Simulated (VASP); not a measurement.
# Ga2AsP (R3m) in VASP: a series of runs

The runs below take Ga2AsP through single point, with PBEsol.

Program: VASP 6.6.1. These are calculated values, not measurements. Logs are shortened: lines on timing, memory, paths and dates and some standing lists are left out, and cuts for length are marked.

## Step 1: Starting point

Symmetry: R3m, No. 160, trigonal system. Conventional cell: a = 3.930 Å, b = 3.930 Å, c = 19.252 Å, α = 90.00°, β = 90.00°, γ = 120.00°. As (site symmetry 3m) has 4 Ga at 2.42 to 2.45 Å as nearest neighbours. Around Ga (site symmetry 3m) lie 1 P at 2.36 Å and 3 As at 2.42 Å. Around Ga (site symmetry 3m) lie 3 P at 2.39 Å and 1 As at 2.45 Å. P (site symmetry 3m) has 4 Ga at 2.36 to 2.39 Å as nearest neighbours.

The cell comes from a database or a generator and needn't be the stable form of this composition.

## Step 2: Single point, PBEsol

INCAR reads:

```
SYSTEM = Ga2AsP
PREC     = Accurate       ! precision mode
ENCUT    = 460            ! plane-wave cutoff, eV
EDIFF    = 1E-6           ! SCF threshold, eV
ISMEAR   = 0              ! smearing method
SIGMA    = 0.01           ! smearing width, eV
LREAL    = .FALSE.        ! projectors in reciprocal space
LASPH    = .TRUE.         ! aspherical terms in the spheres
NELM     = 100            ! most SCF steps
ALGO     = Normal         ! electronic algorithm
ISIF     = 2              ! what is computed and relaxed
LWAVE    = .FALSE.        ! write WAVECAR
LCHARG   = .FALSE.        ! write CHGCAR
GGA      = PS             ! functional
ADDGRID  = .FALSE.
```

KPOINTS reads:

```
regular mesh
0
G
  4 4 4
  0 0 0
```

POSCAR reads:

```
Ga2AsP
1.0
    1.9651094380      1.1345564630      6.4172648725
   -1.9651094380      1.1345564630      6.4172648725
    0.0000000000     -2.2691129260      6.4172648725
As Ga P
1 2 1
Direct
    0.8878140000      0.8587490000      0.8719230000
    0.5139120000      0.4620610000      0.5269520000
    0.0102050000      0.0016220000      0.0001780000
    0.3712030000      0.3707640000      0.3937200000
```

Potentials or basis: VASP PAW PBE potentials, release 64 (As, Ga_d, P).

On the command line:

```sh
> cat potpaw_PBE.64/As/POTCAR potpaw_PBE.64/Ga_d/POTCAR potpaw_PBE.64/P/POTCAR > POTCAR
> mpirun -np 1 vasp_std > vasp.out
```

OUTCAR:

```text
SYSTEM = Ga2AsP
   PREC = Accurate
   ENCUT = 460
   EDIFF = 1E-6
   ISMEAR = 0
   LREAL = .FALSE.
   LASPH = .TRUE.
   NELM = 100
   ISIF = 2
   GGA = PS

 Found     36 irreducible k-points:

 Following reciprocal coordinates:
            Coordinates               Weight
  0.000000  0.000000  0.000000      1.000000
  0.250000  0.000000 -0.000000      2.000000
  0.000000  0.250000 -0.000000      2.000000
 -0.000000 -0.000000  0.250000      2.000000
  0.500000  0.000000 -0.000000      1.000000
  0.000000  0.500000 -0.000000      1.000000
   k-points           NKPTS =     36   k-points in BZ     NKDIM =     36   number of bands    NBANDS=     22
   number of dos      NEDOS =    301   number of ions     NIONS =      4
   total plane-waves  NPLWV = 110592
   dimension x,y,z NGX =    48 NGY =   48 NGZ =   48
   dimension x,y,z NGXF=    96 NGYF=   96 NGZF=   96
   ions per type =               1   2   1
   NGX,Y,Z   is equivalent  to a cutoff of  11.72, 11.72, 11.72 a.u.
   NGXF,Y,Z  is equivalent  to a cutoff of  23.45, 23.45, 23.45 a.u.
 SYSTEM =  Ga2AsP
   PREC   = accura    normal or accurate (medium, high low for compatibility)
   ISTART =      0    job   : 0-new  1-cont  2-samecut
   ICHARG =      2    charge: 1-file 2-atom 10-const
   ISPIN  =      1    spin polarized calculation?
   LNONCOLLINEAR =      F non collinear calculations
   LSORBIT =      F    spin-orbit coupling
   LASPH  =      T    aspherical Exc in radial PAW
   ENCUT  =  460.0 eV  33.81 Ry    5.81 a.u.  11.90 11.90 11.90*2*pi/ulx,y,z
   NELM   =    100;   NELMIN=  2; NELMDL= -5     # of ELM steps
   EDIFF  = 0.1E-05   stopping-criterion for ELM
   LREAL  =      F    real-space projection
   EDIFFG = 0.1E-04   stopping-criterion for IOM
   NSW    =      0    number of steps for IOM
   IBRION =     -1    ionic relax: 0-MD 1-quasi-New 2-CG
   NFREE  =      0    steps in history (QN), initial steepest desc. (CG)
   ISIF   =      2    stress and relaxation
   ISYM   =      2    0-nonsym 1-usesym 2-fastsym
   POTIM  = 0.5000    time-step for ionic-motion
   TEBEG  =    0.0;   TEEND  =   0.0 temperature during run
   PSTRESS=    0.0 pullay stress
   NELECT =      36.0000    total number of electrons
   NUPDOWN=      -1.0000    fix difference up-down
   EMIN   =  10.00;   EMAX   =-10.00  energy-range for DOS
   EFERMI =   0.00;   METHOD = LEGACY
   ISMEAR =     0;   SIGMA  =   0.01  broadening in eV -4-tet -1-fermi 0-gaus
   EFERMI_NEDOS =   21; number of points for ismear=-14 and -15
   IALGO  =     38    algorithm
   IMIX   =      4    mixing-type and parameters
     AMIX     =   0.40;   BMIX     =  1.00
     AMIX_MAG =   1.60;   BMIX_MAG =  1.00
  volume/ion in A,a.u.               =      21.46       144.83
  Fermi-wavevector in a.u.,A,eV,Ry     =   1.225381  2.315633 20.429929  1.501557
  Thomas-Fermi vector in A             =   2.360421
   LORBIT       =      0    0 simple, 1 ext, 2 COOP (PROOUT), +10 PAW based schemes
   GGA     = PS    functional components
   LHFCALC =     F    Hartree Fock is set to
   AEXX    =    0.0000 exact exchange contribution
   IVDW    =     0    specifies the selected vdW correction
   LEPSILON=     F    determine dielectric tensor
   LRPA    =     F    only Hartree local field effects (RPA)
 non-spin polarized calculation
 Gauss-broadening in eV      SIGMA  =   0.01
  energy-cutoff  :      460.00
  volume of cell :       85.84
 maximum number of plane-waves:      1942
   NGX = 23   NGY = 23   NGZ = 23

 number of electron      36.0000000 magnetization

 Free energy of the ion-electron system (eV)
  ---------------------------------------------------
  ext. energy  EPLUGINS =         0.00000000
  ---------------------------------------------------
  free energy    TOTEN  =       -18.66821385 eV

  energy without entropy =      -18.66821385  energy(sigma->0) =      -18.66821385

 E-fermi :   4.3343     XC(G=0):  -9.8707

 val. band max:        4.2859440648   @ k =   0.0000   0.0000   0.0000
 cond. band min:       5.2188028690   @ k =   0.0000   0.0000   0.0000
 fundamental gap:      0.9328588041
 Fermi energy:         4.3343317766

 k-point     1 :       0.0000    0.0000    0.0000
  band No.  band energies     occupation
      1     -10.6572      2.00000
      2     -10.5852      2.00000
      3     -10.5646      2.00000
      4     -10.5165      2.00000
      5     -10.5016      2.00000
      6     -10.4926      2.00000
[... 14 lines left out ...]
     21       7.8037      0.00000
     22       7.8601      0.00000

 k-point     2 :       0.2500    0.0000   -0.0000
  band No.  band energies     occupation
      1     -10.6682      2.00000
      2     -10.5941      2.00000
      3     -10.5547      2.00000
      4     -10.5176      2.00000
      5     -10.4964      2.00000
      6     -10.4889      2.00000
[... 14 lines left out ...]
     21       7.6957      0.00000
     22       9.4038      0.00000

 k-point     3 :       0.0000    0.2500   -0.0000
  band No.  band energies     occupation
      1     -10.6693      2.00000
      2     -10.5969      2.00000
      3     -10.5452      2.00000
      4     -10.5174      2.00000
      5     -10.4983      2.00000
      6     -10.4892      2.00000
[... 14 lines left out ...]
     21       7.6575      0.00000
     22       9.4614      0.00000

 k-point     4 :      -0.0000   -0.0000    0.2500
  band No.  band energies     occupation
      1     -10.6714      2.00000
      2     -10.5880      2.00000
      3     -10.5650      2.00000
      4     -10.5186      2.00000
      5     -10.4995      2.00000
      6     -10.4834      2.00000
[... 14 lines left out ...]
     21       7.6977      0.00000
     22       9.5336      0.00000

 k-point     5 :       0.5000    0.0000   -0.0000
  band No.  band energies     occupation
      1     -10.6881      2.00000
      2     -10.6082      2.00000
      3     -10.5379      2.00000
      4     -10.5173      2.00000
      5     -10.5007      2.00000
      6     -10.4806      2.00000
[... 14 lines left out ...]
     21       8.6613      0.00000
     22       9.2034      0.00000

 k-point     6 :       0.0000    0.5000   -0.0000
  band No.  band energies     occupation
      1     -10.6905      2.00000
      2     -10.6072      2.00000
      3     -10.5266      2.00000
      4     -10.5175      2.00000
      5     -10.5039      2.00000
      6     -10.4814      2.00000
[... 14 lines left out ...]
     21       8.7324      0.00000
     22       8.9764      0.00000

 [... further k-points ...]

------------------------ aborting loop because EDIFF is reached ----------------------------------------

  FORCE on cell =-STRESS in cart. coord.  units (eV):
  Direction    XX          YY          ZZ          XY          YZ          ZX
  --------------------------------------------------------------------------------------
  -------------------------------------------------------------------------------------
  Total        1.1885959      0.2749656     -0.9624893     -0.5035892     -0.1992219      0.3714190
  in kB       22.1835348      5.1318611    -17.9635601     -9.3988102     -3.7182069      6.9320339
  external PRESSURE =       3.1172786 kB  Pullay stress =       0.0000000 kB

 VOLUME and BASIS-vectors are now :
 -----------------------------------------------------------------------------
  energy-cutoff  :      460.00
  volume of cell :       85.84
      direct lattice vectors                 reciprocal lattice vectors
     1.965109438  1.134556463  6.417264872     0.254438756  0.146900284  0.051943209
    -1.965109438  1.134556463  6.417264872    -0.254438756  0.146900284  0.051943209
     0.000000000 -2.269112926  6.417264872     0.000000000 -0.293800568  0.051943209

 POSITION                                       TOTAL-FORCE (eV/Angst)
 -----------------------------------------------------------------------------------
      0.05712      0.00308     16.80352         0.579743     -0.952942      1.085615
      0.10189     -0.08842      9.64467        -0.647676      0.944120     -0.597935
      0.01687      0.01301      0.07704        -0.106754     -0.545193     -0.146442
      0.00086     -0.05159      7.28800         0.174687      0.554016     -0.341238
 -----------------------------------------------------------------------------------
    total drift:                               -0.000077     -0.000059     -0.001056

  FREE ENERGIE OF THE ION-ELECTRON SYSTEM (eV)
  ---------------------------------------------------
  free  energy   TOTEN  =       -18.6682138515 eV

  energy  without entropy=      -18.6682138515  energy(sigma->0) =      -18.66821385
```

Wall time 4.4 min (1 thread of AMD EPYC, shared host); peak memory 0.31 GiB.

The run converged, but some of its settings lie outside the range that counts as converged, so its numbers aren't taken as properties of the crystal.

Results:

```
Free energy            : -18.6682 eV
Pressure               : 0.3 GPa
Largest force          : 1.557 eV/Å
Band gap on the k mesh : 0.93 eV, direct
```

Caveat: the k mesh is coarse (spacing up to 0.47 Å⁻¹), so the values aren't converged; the PAW data sets were made with another functional, which shifts forces and pressure a little.

## Step 3: Single point, PBEsol

INCAR, as its differences from that of step 2:

```diff
@@ -1,3 +1,3 @@
 SYSTEM = Ga2AsP
-PREC     = Accurate       ! precision mode
+PREC     = Low            ! precision mode
 ENCUT    = 460            ! plane-wave cutoff, eV
@@ -5,3 +5,3 @@
 ISMEAR   = 0              ! smearing method
-SIGMA    = 0.01           ! smearing width, eV
+SIGMA    = 0.05           ! smearing width, eV
 LREAL    = .FALSE.        ! projectors in reciprocal space
```

KPOINTS is that of step 2.

POSCAR reads:

```
Ga2AsP
1.0
    1.9651094380      1.1345564630      6.4172648725
   -1.9651094380      1.1345564630      6.4172648725
    0.0000000000     -2.2691129260      6.4172648725
As Ga P
1 2 1
Direct
    0.8750665300      0.8750665300      0.8750665300
    0.4975089600      0.4975089600      0.4975089600
    0.0024443000      0.0024443000      0.0024443000
    0.3749802200      0.3749802200      0.3749802200
```

Potentials or basis: VASP PAW PBE potentials, release 64 (As, Ga_d, P).

On the command line:

```sh
> cat potpaw_PBE.64/As/POTCAR potpaw_PBE.64/Ga_d/POTCAR potpaw_PBE.64/P/POTCAR > POTCAR
> mpirun -np 1 vasp_std > vasp.out
```

Run time: 60 s. Hardware: 1 thread of AMD EPYC, shared host; peak memory 0.11 GiB.

These settings aren't checked as converged: the numbers below hold their error.

What came out:

* Free energy: -18.8137 eV
* Pressure: -0.1 GPa
* Largest force: 0.077 eV/Å
* Band gap on the k mesh: 0.92 eV, direct

Caveat: the k mesh is coarse (spacing up to 0.47 Å⁻¹), so the values aren't converged; the PAW data sets were made with another functional, which shifts forces and pressure a little.

## Step 4: For comparison

An earlier run on the cell as given: functional PBE; potentials or basis VASP PAW PBE potentials, release 64 (As, Ga_d, P); cutoff 520 eV; k mesh 8 × 8 × 8; occupations fermi-dirac, width 0.05 eV; no spin polarisation.

- Pressure: 2.7 GPa
- Largest force: 0.054 eV/Å
- Band gap on the k mesh: 0.99 eV, direct
